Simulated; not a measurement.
Rb2Si3SnO9: a ladder of calculations

Cell of run 1: a measured structure from the Crystallography Open Database (COD).

Space group P6_3/m (No. 176); a = 6.9430, c = 10.0400 Å, γ = 120.00°.

```
site  Wyckoff  site symmetry       x       y       z
  Rb       4f            3..  0.3333  0.6667  0.0619
  Si       6h            m..  0.3874  0.2471  0.2500
  Sn       2b           -3..  0.0000  0.0000  0.0000
 O13       6h            m..  0.5061  0.0975  0.2500
 O19      12i              1  0.2525  0.2246  0.1198
```

One atom of each set is listed.

Relaxed positions (PBE, cell held):

Rb (0.3333, 0.6667, 0.0579)
Si (0.3828, 0.2519, 0.2500)
Sn (0.0000, 0.0000, 0.0000)
O13 (0.4882, 0.0848, 0.2500)
O19 (0.2551, 0.2337, 0.1131)

All runs are DFT with the program (plane waves and PAW, scalar-relativistic unless spin–orbit coupling is named, Γ-centred meshes, Fermi–Dirac smearing where given) in this cell.

Run 1: PBE, atoms as given; 420 eV, 4×4×3 k-points, smearing 0.02 eV.
Run 2: PBE, atoms relaxed; 420 eV, 4×4×3 k-points, smearing 0.02 eV.
Run 3: r2SCAN, at the relaxed atoms; 500 eV, 4×4×3 k-points, smearing 0.02 eV.
Run 4: PBE with spin–orbit coupling, at the relaxed atoms; 420 eV, 4×4×3 k-points, smearing 0.02 eV.

```csv
run,Si V_zz (η),Sn V_zz (η),O13 V_zz (η)
1,3.17 (0.34),-4.34 (0.00),7.16 (0.11)
2,3.28 (0.87),-1.60 (0.00),7.95 (0.44)
3,3.29 (0.89),-1.34 (0.00),7.84 (0.45)
4,?,?,?
```

V_zz in 10²¹ V/m²; 3 of the 5 sets of like atoms are followed.

Q: Estimate the row of run 4.

A: Si: 3.27 (0.87); Sn: -1.60 (0.00); O13: 7.95 (0.44). It lies nearest to run 2, from whose tensors on these sites it differs by 0.01 at most (largest principal value of the difference). Taken one at a time, the positions of the atoms (as given or relaxed) move the tensors on these sites by up to 2.74 (largest principal value of the change, on Sn), the functional (r2SCAN with its higher cutoff) by 0.25 (Sn), spin–orbit coupling by 0.01.

With these PAW files V_zz is typically within 2 to 3 % of all-electron values, but misses above 10 % occur on Sn. In runs 1, 3 the atoms aren't at the calculated equilibrium (largest force 2.5, 0.39 eV/Å). The cell isn't the equilibrium one in run 1 (calculated pressure 12 GPa), and the entry's cell may itself be off.

Run times: 4 timed runs behind this (inputs of 30 atoms) took 36 s to 8.6 min of wall time each, on one thread of Arm Neoverse V2. Launch command: `dft run input.yaml --threads 1 --pin off --max-ram 3072MiB --backend cpu --events-out ev --progress --plain --runs-dir out`. The hosts were shared, and the program was a development build.
